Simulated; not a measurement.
InTe under changes of volume

One of the cells (29.218 Å³/atom); the others are scaled copies at fixed shape and fractional positions:

```
CELL_PARAMETERS angstrom
0.00000 3.08000 3.08000
3.08000 0.00000 3.08000
3.08000 3.08000 0.00000
ATOMIC_POSITIONS crystal
Te 0.50000 0.50000 0.50000
In 0.00000 0.00000 0.00000
```

- Program: an electronic-structure code
- Functional: PBE
- Potentials or basis: built-in PAW
- Cutoff: 420 eV (not typed: the program's choice for these potentials)
- k mesh: 8 × 8 × 8
- Occupations: fermi-dirac, width 0.05 eV
- Spin: no spin polarisation

| volume (Å³/atom) | energy over the lowest point (meV/atom) | pressure (GPa) |
| --- | --- | --- |
| 27.465 | 69.96 | 6.9 |
| 28.049 | 47.57 | 5.4 |
| 28.634 | ? | ? |
| 29.218 | 17.17 | 3.0 |
| 29.802 | 8.06 | 2.0 |
| 30.387 | 2.46 | 1.1 |
| 30.971 | 0.00 | 0.3 |

Question: What does the run at 28.634 Å³/atom give?

Answer: Energy over the lowest point 30.18 meV/atom; pressure 4.2 GPa.

Worked out: A Birch-Murnaghan fit of order 3 (a polynomial in V^(-2/3)) to the other rows has its minimum at 31.20 Å³/atom, just outside them, with B0 = V·E''(V) = 39 GPa and B' = 5.2. It gives 30.15 meV/atom at 28.634 Å³/atom, against the run's 30.18, and -dE/dV = 4.1 GPa, against 4.2.

Energies are extrapolated to zero smearing.

Cost: 7 timed runs behind this (PBE single point; inputs of 2 atoms) took 1.9 to 2.7 s of wall time each (median 2.1 s), on one thread of Intel Xeon at 2.3 GHz. Launch command: `dft run input.yaml --threads 1 --pin off --max-ram 3584MiB --backend cpu --events-out ev --progress --plain --runs-dir out`. The hosts were shared, and the program was a development build.
